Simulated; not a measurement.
# LaH3 and its elements: formation energy from the elements

Is LaH3 stable against its elements? The task is a formation energy from the elements, for LaH3 and its elements.

Computed with an electronic-structure code through its Python package. Level of theory: DFT PBEsol, plane waves, PAW.

**What was measured.**

“In situ and real-time monitoring of structure formation during non-reactive sputter deposition of lanthanum and reactive sputter deposition of lanthanum nitride”, 2018, pmc:6068614 quotes, for a bulk crystal of La: lattice constant a 3.772 Å.

How close the calculation comes is told below.

## (1) Starting point

LaH3 Fm-3m: The structure is cubic, space group Fm-3m (No. 225). The conventional cell has a = 5.573 Å, b = 5.573 Å, c = 5.573 Å, α = 90.00°, β = 90.00°, γ = 90.00°. La (site symmetry m-3m) has 8 H at 2.41 Å as nearest neighbours. H (site symmetry m-3m) is surrounded by 8 H at 2.41 Å. Around H (site symmetry -43m) lie 4 La at 2.41 Å and 4 H at 2.41 Å.

La P6_3/mmc: It takes space group P6_3/mmc (No. 194, hexagonal). The conventional cell has a = 3.770 Å, b = 3.770 Å, c = 12.159 Å, α = 90.00°, β = 90.00°, γ = 120.00°. La (site symmetry -3m) is surrounded by 12 La at 3.74 to 3.77 Å. La (site symmetry -6m2) is surrounded by 12 La at 3.74 to 3.77 Å.

H in a box: Symmetry: Pmmm, No. 47, orthorhombic system. Conventional cell: a = 9.000 Å, b = 9.500 Å, c = 10.000 Å, α = 90.00°, β = 90.00°, γ = 90.00°. H (site symmetry mm2) has 1 H at 0.75 Å as nearest neighbours.

Input file lah3_lah3.cif:

```cif
data_LaH3
_cell_length_a 3.940677
_cell_length_b 3.940677
_cell_length_c 3.940677
_cell_angle_alpha 60.00000
_cell_angle_beta 60.00000
_cell_angle_gamma 60.00000
_symmetry_space_group_name_H-M 'P 1'
_symmetry_Int_Tables_number 1
loop_
_symmetry_equiv_pos_as_xyz
'x, y, z'
loop_
_atom_site_label
_atom_site_type_symbol
_atom_site_fract_x
_atom_site_fract_y
_atom_site_fract_z
La1 La    0.000000    0.000000    0.000000
H2 H    0.500000    0.500000    0.500000
H3 H    0.750000    0.750000    0.750000
H4 H    0.250000    0.250000    0.250000
```

The script reads lah3_la.cif:

```cif
data_La
_cell_length_a 3.770000
_cell_length_b 3.770000
_cell_length_c 12.159000
_cell_angle_alpha 90.00000
_cell_angle_beta 90.00000
_cell_angle_gamma 120.00000
_symmetry_space_group_name_H-M 'P 1'
_symmetry_Int_Tables_number 1
loop_
_symmetry_equiv_pos_as_xyz
'x, y, z'
loop_
_atom_site_label
_atom_site_type_symbol
_atom_site_fract_x
_atom_site_fract_y
_atom_site_fract_z
La1 La    0.000000    0.000000    0.000000
La2 La    0.000000    0.000000    0.500000
La3 La    0.333333    0.666667    0.750000
La4 La    0.666667    0.333333    0.250000
```

Input file lah3_h2.xyz:

```xyz
2
Lattice="9.0 0.0 0.0 0.0 9.5 0.0 0.0 0.0 10.0" Properties=species:S:1:pos:R:3 pbc="T T T"
H     4.50000000    4.75000000    4.62500000
H     4.50000000    4.75000000    5.37500000
```

## (2) The code

formation_lah3.py reads:

```python
# -*- coding: utf-8 -*-
"""Formation energy of LaH3 from the elements, after relaxing cells and atoms."""

from collections import Counter

import dft as az
from ase.io import read
import numpy as np

GASES = {"H2"}


def ground_state(name, crystal):
    calc = (
        crystal.calculation()
        .functional("pbesol")
        .basis(510)
        .kpoints(spacing=0.3)
        .occupations("fermi_dirac", width=0.05)  # smearing steadies the SCF of a metal
        .stress()
    )
    if name in GASES:
        return calc.kpoints(1, 1, 1).relax(force_tolerance=0.02, max_steps=40).run(threads=1)
    calc = calc.relax(force_tolerance=0.02, max_steps=40, cell=True)
    return calc.run(threads=1)


def counts(outcome):
    return Counter(site.symbol for site in outcome.lattice.sites)

def formation_energy(outcome, mu):
    n = counts(outcome)
    return (outcome.report["energy_sigma0_ev"] - sum(k * mu[element] for element, k in n.items())) / sum(n.values())


def volume_per_atom(outcome):
    return abs(np.linalg.det(outcome.lattice.cell_ang)) / len(outcome.lattice.sites)

phases = {}
atoms = read("lah3_lah3.cif")
lah3 = az.Crystal.from_ase(atoms)
phases["LaH3"] = lah3
atoms = read("lah3_la.cif")
la = az.Crystal.from_ase(atoms)
phases["La"] = la
h2 = az.Crystal.from_extxyz("lah3_h2.xyz")
phases["H2"] = h2

done = {}
for name, crystal in phases.items():
    done[name] = ground_state(name, crystal)
    print(f"{name}: {done[name].report['energy_sigma0_ev']:.4f} eV, {len(done[name].lattice.sites)} atoms")

# energy of one atom in its reference phase
references = {"La": "La", "H": "H2"}
mu = {element: done[name].report["energy_sigma0_ev"] / len(done[name].lattice.sites) for element, name in references.items()}

target = done["LaH3"]
heat = formation_energy(target, mu)
rows = [(name, len(o.lattice.sites), volume_per_atom(o), formation_energy(o, mu)) for name, o in done.items()]
print("     phase       atoms  V (A^3/atom)  E_form (eV/atom)")
for row in rows:
    print(f"{str(row[0]):>10}  {row[1]:10d}  {row[2]:12.3f}  {row[3]:16.4f}")
# no correction for the overbinding of the gas molecule is applied
```

## (3) Launch

The run is started by

```
python formation_lah3.py
```

The log of the run:

```text
LaH3: -6210.6898 eV, 4 atoms
DeckWarning: the atoms were moved onto the symmetric positions of the space group found under crystal.symmetry.tolerance 1.0e-5 (fractional; no operation is sought that the atoms, as they stand in a round, miss by more than twice it, and no atom is moved by as much as it), and the run uses the moved positions. Before a round's move an operation carried an atom to 3.77e-6 Å from where it should [...]
La: -24645.1552 eV, 4 atoms
DeckWarning: output.stress: scf.convergence.dr2_threshold = 1e-7 eV (the SCF's general default) is looser than the 2e-10 eV advised for a printed stress (1e-10 eV for each atom of the cell: 2). What an SCF threshold leaves in a stress goes as its square root, and in the free energy as the threshold itself, and one threshold admits the most on a small cell: of the crystals measured, under no [...]
H2: -31.2221 eV, 2 atoms
     phase       atoms  V (A^3/atom)  E_form (eV/atom)
      LaH3           4        10.405           -0.6419
        La           4        34.021            0.0000
        H2           2       427.500            0.0000
```

(Warnings from the package without file and line, shortened.)

Wall time 35 s (1 thread of Arm Neoverse V2, shared host); peak memory 0.63 GiB.

Lines on the test bed's own set-up are left out of the output.

A comment line of the script is reworded here; the code is as run.

## (4) The runs side by side

From the records of these 3 runs:

```csv
run,system,space group at the end,k spacing,k mesh,energy (eV/atom),from the elements (meV/atom),pressure (GPa),SCF cycles in all,CPU time (s)
1,LaH3 (4 atoms),Fm-3m,0.3,not set,-1552.6724,-641.9,0.01,26,4.2
2,La (4 atoms),P6_3/mmc,0.3,not set,-6161.2888,0.0,0.00,25,25
3,H (2 atoms),Pmmm,not set,"[1, 1, 1]",-15.6111,0.0,0.00,11,4.9
```

Energies are extrapolated to zero smearing width, as in the script. Totals carry meaning only in balanced differences at one level of theory.

## (5) How the relaxation of run 1 went

The steps of the relaxation:

| step | energy from step 1 (eV/cell) | largest force component (eV/Å) | pressure (GPa) | volume (Å³) |
| --- | --- | --- | --- | --- |
| 1 | 0.0000 | 0.0000 | -3.07 | 43.27 |
| 2 | 0.0355 | 0.0000 | 6.52 | 38.92 |
| 3 | -0.0163 | 0.0000 | -0.30 | 41.77 |
| 4 | -0.0164 | 0.0000 | 0.02 | 41.62 |
| 5 | -0.0163 | 0.0000 | 0.01 | 41.62 |

Step 1 is the start. Step 5 repeats the geometry before it on a plane-wave basis chosen anew for that cell, so its energy need not be comparable with the rows above. Step 2 was tried and not accepted.

Lengths and angles in the start's conventional setting:

|  | before | after | change |
| --- | --- | --- | --- |
| a (Å) | 5.573 | 5.501 | -1.3 % |
| b (Å) | 5.573 | 5.501 | -1.3 % |
| c (Å) | 5.573 | 5.501 | -1.3 % |
| volume (Å³/atom) | 10.82 | 10.40 | -3.8 % |
| shortest distance (Å) | 2.413 | 2.382 | -1.3 % |
| space group (0.01 Å) | Fm-3m | Fm-3m | same |

The run keeps the 48 symmetry operations of the start, so it could not have lowered the symmetry.

## (6) The relaxation of run 2, step by step

The steps of the relaxation:

```
step  energy from step 1 (eV/cell)  largest force component (eV/Å)  pressure (GPa)  volume (Å³)
   1                        0.0000                          0.0000           -2.39       149.66
   2                       -0.1007                          0.0000           -0.72       139.68
   3                       -0.1093                          0.0000            0.08       135.71
   4                       -0.1094                          0.0000            0.00       136.08
   5                       -0.1093                          0.0000            0.00       136.08
```

Step 1 is the start. Step 5 repeats the geometry before it on a plane-wave basis chosen anew for that cell, so its energy need not be comparable with the rows above.

|  | before | after | change |
| --- | --- | --- | --- |
| a (Å) | 3.770 | 3.639 | -3.5 % |
| b (Å) | 3.770 | 3.639 | -3.5 % |
| c (Å) | 12.159 | 11.866 | -2.4 % |
| volume (Å³/atom) | 37.42 | 34.02 | -9.1 % |
| shortest distance (Å) | 3.739 | 3.635 | -2.8 % |
| space group (0.01 Å) | P6_3/mmc | P6_3/mmc | same |

Forces and stress were held to the start's 24 operations: a distortion of lower symmetry was not tested.

## (7) Results

| quantity | value |
| --- | --- |
| runs compared | 3 |
| energy of LaH3 (run 1) from the elements | -642 meV/atom |

LaH3 lies 642 meV/atom below its elements, which says nothing yet of competing compounds. The dearest, run 2 (La (4 atoms)), took some 5.8 times as long as run 1 (LaH3 (4 atoms)). In run 1, over 2 moves the cell shrank by 3.8 % in volume, and the space group stayed Fm-3m. Measured lattice constant a of La: 3.772 Å (quoted in “In situ and real-time monitoring of structure formation during non-reactive sputter deposition of lanthanum and reactive sputter deposition of lanthanum nitride”, 2018, pmc:6068614). This calculation gives 3.639 Å (-3.5 %). That is the cell relaxed with PBEsol, without thermal expansion or zero-point motion. In run 2, over 3 moves the cell shrank by 9.1 % in volume, and the space group stayed P6_3/mmc. For the metals among these cells the mesh is coarse, so their volumes and pressures are rough. The compound is the structure given, not necessarily its lowest; energies are at zero temperature, with no correction for gases. A semilocal functional's error on such energies is often 0.05 to 0.1 eV an atom, and 0.1 to 0.3 eV against gases such as O2 or F2.
